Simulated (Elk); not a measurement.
**Magneto-optics of TbS (Fm-3m)**

```
CELL_PARAMETERS angstrom
0.00000 2.75800 2.75800
2.75800 0.00000 2.75800
2.75800 2.75800 0.00000
ATOMIC_POSITIONS crystal
Tb 0.00000 0.00000 0.00000
S 0.50000 0.50000 0.50000
```

The geometry is a structure as deposited in COD, held fixed and not relaxed.

Functional, mesh and filling: PBE, 8×8×8 k mesh, Fermi–Dirac smearing of 0.03 eV. Elk is version 11.2.3 with local patches, all-electron APW+lo. Site moments are integrated in spheres about the atoms. Seed fields start moments on Tb1↑.

Spin–orbit coupling is on, with moments along z. The ground state is converged again, to looser thresholds, on a 12×12×12 mesh, where the moments are read and the optical conductivity of independent particles is summed with a Lorentzian width of 0.4 eV and a Drude term of the same width. θ + iε = −σxy/(σxx √(1 + 4πiσxx/ω)) for light along z, polarised along x, and the spin magnetisation along +z, which has the majority spins' angular momentum along −z.

Site moments (μB): Tb1 5.56, S2 -0.02. Cell moment 5.48 μB. Orbital moments in the spheres (μB, signed like the spin moments): Tb1 +2.059, S2 -0.002.

Question: Where is the Kerr rotation largest under 7 eV, and what does the spectrum look like?

Answer: -1.89° at 2.6 eV.
| ħω (eV) | rotation θ (°) | ellipticity ε (°) | Re σxx (10¹⁵ s⁻¹) | ω Im σxy (10³⁰ s⁻²) |
| --- | --- | --- | --- | --- |
| 0.50 | -0.360 | +0.680 | 4.78 | +0.344 |
| 0.80 | -1.027 | +0.848 | 3.46 | +0.757 |
| 1.10 | -1.542 | +0.349 | 2.80 | +0.844 |
| 1.40 | -1.375 | -0.185 | 2.59 | +0.668 |
| 1.70 | -1.150 | -0.142 | 2.34 | +0.537 |
| 2.00 | -1.317 | -0.045 | 1.88 | +0.496 |
| 2.29 | -1.703 | -0.255 | 1.54 | +0.471 |
| 2.59 | -1.894 | -0.921 | 1.41 | +0.457 |
| 2.89 | -1.452 | -1.742 | 1.43 | +0.510 |
| 3.19 | -0.382 | -1.858 | 1.53 | +0.537 |
| 3.49 | +0.056 | -1.151 | 1.73 | +0.462 |
| 3.79 | -0.156 | -0.828 | 2.08 | +0.469 |
| 4.09 | -0.257 | -0.883 | 2.41 | +0.642 |
| 4.39 | -0.112 | -0.934 | 2.73 | +0.849 |
| 4.69 | -0.058 | -0.896 | 3.12 | +1.002 |
| 4.99 | +0.121 | -0.900 | 3.48 | +1.155 |
| 5.29 | +0.281 | -0.761 | 3.78 | +1.038 |
| 5.59 | +0.343 | -0.548 | 4.05 | +0.762 |
| 5.89 | +0.296 | -0.428 | 4.41 | +0.627 |
| 6.19 | +0.308 | -0.329 | 4.79 | +0.416 |
| 6.49 | +0.266 | -0.182 | 5.01 | +0.104 |
| 6.78 | +0.171 | -0.112 | 5.23 | +0.034 |

Elk makes no search for lower states. An unnamed-code run of the same cell ends with similar spin moments, but no second code checked the orbital moments or the optical spectrum, which moves with the basis, the empty states and the mesh. Without U a semilocal functional puts the f levels too near the Fermi level, which can change moments and the order of magnetic states; site and cell moments are spin moments. With open f shells a run can end in a state that isn't the lowest. Elk adds the coupling by second variation, which makes splittings of heavy p states low. The state reached may lie above the lowest one, so it isn't offered as the ground state. The magnetic state is the one that this cell and start allow. It needn't be the compound's measured order, which may need a larger cell or be absent.

The Elk run behind this (2 atoms in its input) took 5.7 min on 2 threads of AMD EPYC 9R14 (Zen 4). The command was `OMP_NUM_THREADS=2 elk`. The host was shared, so the time is rough.
